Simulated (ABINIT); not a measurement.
TiPd, 2 atoms in the cell. It takes space group Pm-3m (No. 221, cubic). The conventional cell has a = 3.180 Å, b = 3.180 Å, c = 3.180 Å, α = 90.00°, β = 90.00°, γ = 90.00°. Pd (site symmetry m-3m) has 8 Ti at 2.75 Å as nearest neighbours. Around Ti (site symmetry m-3m) lie 8 Pd at 2.75 Å. 

```yaml
Program: ABINIT 10.8.3 (patched build)
Task: equation of state
Functional: PBE
Potentials_or_basis: SPMS NC PBE v1.0
Cutoff: 816 eV
k_mesh: 8 × 8 × 8
Occupations: fermi-dirac, width 0.05 eV
Spin: no spin polarisation
```

Potentials or basis: SPMS NC PBE v1.0.

Launch:

```console
$ abinit run.abi > log 2>&1
```

Hardware: 1 thread of Arm Neoverse V2, with other jobs on the host.

**Question.** How long does it take, and how much memory?

**Answer.** Wall time 3.3 min on 1 thread of Arm Neoverse V2 (shared host), peak memory 0.11 GiB. Counts: scf iterations 87, mpi ranks 1, k points 35, bands 19, plane waves 1619.
